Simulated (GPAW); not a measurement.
MnRh:

```
Rh Mn
1.0
     3.04400    0.00000    0.00000
     0.00000    3.04400    0.00000
     0.00000    0.00000    3.04400
Rh Mn
1 1
Direct
  0.50000 0.50000 0.50000
  0.00000 0.00000 0.00000
```

* Program: GPAW 26.7.0
* Task: relaxation of cell and atoms
* Functional: PBEsol
* Dispersion: D4
* Potentials or basis: PAW data sets generated in the run's folder for this functional
* Cutoff: 600 eV
* Basis: pw
* k mesh: 9 × 9 × 9
* Occupations: fermi-dirac, width 0.05 eV
* Spin: collinear spin, ferromagnetic start
* Starting moments: [0.6, 4.0] μB

At the start: pressure -11.8 GPa; volume 14.10 Å³/atom.

Q: How do energy, volume and symmetry change on relaxing?

A: Over 4 steps the energy falls by 34.4 meV/atom and the volume is 13.24 Å³/atom (-6.1 %); space group Pm-3m (No. 221, to 0.05 Å); moment 4.01 μB per cell.

Step by step:
| step | energy change (eV) | largest force (eV/Å) | pressure (GPa) | volume (Å³) |
| --- | --- | --- | --- | --- |
| 1 | 0.0000 | 0.0000 | -11.82 | 28.21 |
| 2 | -0.0392 | 0.0000 | -8.12 | 27.58 |
| 3 | -0.0685 | 0.0000 | 0.93 | 26.35 |
| 4 | -0.0688 | 0.0000 | -0.02 | 26.47 |

Final structure:
```
Rh Mn
1.0
     2.98029    0.00000    0.00000
     0.00000    2.98029    0.00000
     0.00000    0.00000    2.98029
Rh Mn
1 1
Direct
  0.50000 0.50000 0.50000
  0.00000 0.00000 0.00000
```

Caveat: each step starts from the last one's moments, so a moment once lost doesn't come back; the real-space grid changes only in steps as the cell moves; pairwise dispersion overbinds metals, which lowers pressure and volume.

Run time: the PBEsol+D4 cell relaxation behind this (2 atoms in its input) took 2.3 min on one thread of Arm Neoverse V2. The host was shared with other jobs, which can slow a run.
